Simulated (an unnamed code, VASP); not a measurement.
**Two plane-wave programs on TaS2**

INCAR

```
SYSTEM = TaS2
  PREC = Accurate
  ENCUT = 520
  EDIFF = 1E-7
  ISMEAR = 0
  SIGMA = 0.013000000000000001
  LREAL = .False.
  LASPH = .True.
  NELM = 80
  ALGO = Normal
  ISIF = 2
  LWAVE = .False.
  LCHARG = .False.
  GGA = PE
```

The input KPOINTS:

```
Automatic mesh
0
Gamma
  9 9 5
  0 0 0
```

Contents of POSCAR:

```
TaS2
1.0
    3.3500000000      0.0000000000      0.0000000000
   -1.6750000000      2.9011851027      0.0000000000
    0.0000000000      0.0000000000      5.8600000000
Ta S
1 2
Direct
    0.0000000000      0.0000000000      0.0000000000
    0.6666666667      0.3333333333      0.7500000000
    0.3333333333      0.6666666667      0.2500000000
```

Contents of input.yaml:

```yaml
crystal:
  lattice:
    - [3.35, 0.0, 0.0]
    - [-1.675, 2.9011851027, 0.0]
    - [0.0, 0.0, 5.86]
  atoms:
    - { symbol: Ta, position: [0.0, 0.0, 0.0] }
    - { symbol: S, position: [0.6666666667, 0.3333333333, 0.75] }
    - { symbol: S, position: [0.3333333333, 0.6666666667, 0.25] }
hamiltonian:
  xc: pbe
  pseudopotentials: { kind: paw }
kpoints:
  mp_grid: { grid: [9, 9, 5] }
scf:
  occupations: { method: gaussian, width: 0.013 }
output:
  forces: true
  stress: true
  eigenvalues: true
```

Alike in both runs: task single point; functional PBE; k mesh 9 × 9 × 5; occupations gaussian, width 0.013 eV; no spin polarisation.

|  | VASP | unnamed code |
| --- | --- | --- |
| version | VASP 6.6.1 | unnamed code |
| potentials or method | VASP PAW PBE potentials, release 64 (Ta_pv, S) | unnamed-code PAW |
| plane-wave cutoff (eV) | 520 | 420 |
| valence electrons in the cell | 23 | 25 |

The unnamed code gave:

```
gap on the k mesh at the Fermi level (eV)       : none
pressure (GPa)                                  : 9.1
largest component of the traceless stress (GPa) : 3.38
rms of the force components (eV/Å)              : 0.591
```

Question: What did VASP give for the same quantities?

Answer: gap on the k mesh at the Fermi level (eV): none; pressure (GPa): 9.1; largest component of the traceless stress (GPa): 3.45; rms of the force components (eV/Å): 0.597.

Atom by atom the forces differ by 0.006 eV/Å (rms over components). A gap of «none» marks a metal or a gap that the smearing closes. The functional is the same, so the differences come from potentials, cutoffs and numerics. The two sets of potentials don't hold the same shells in valence.

Caveats: this functional lacks dispersion, which binds the layers, so the pressure and a relaxed spacing across them are unreliable; forces of over 1 eV/Å show positions far from the minimum, so gaps and moduli don't describe the material at rest. Spin-orbit coupling is left out, which matters for the levels of Ta.

Run times:

|  | VASP | unnamed code |
| --- | --- | --- |
| wall time | not given | 0.84 s |
| run on | 1 core | 2 threads |
| processor | AMD EPYC 9R45 (Zen 5) | AMD EPYC 9R14 (Zen 4) |
| launch command | `mpirun -np 1 vasp_std > vasp.out` | `dft run input.yaml --threads 2 --pin off --max-ram 5632MiB --backend cpu --events-out ev --progress --plain --runs-dir out` |

Each time is that of a single run on a host shared with other jobs, which can slow it. A time includes anything else that the run computed. The unnamed code was a development build.
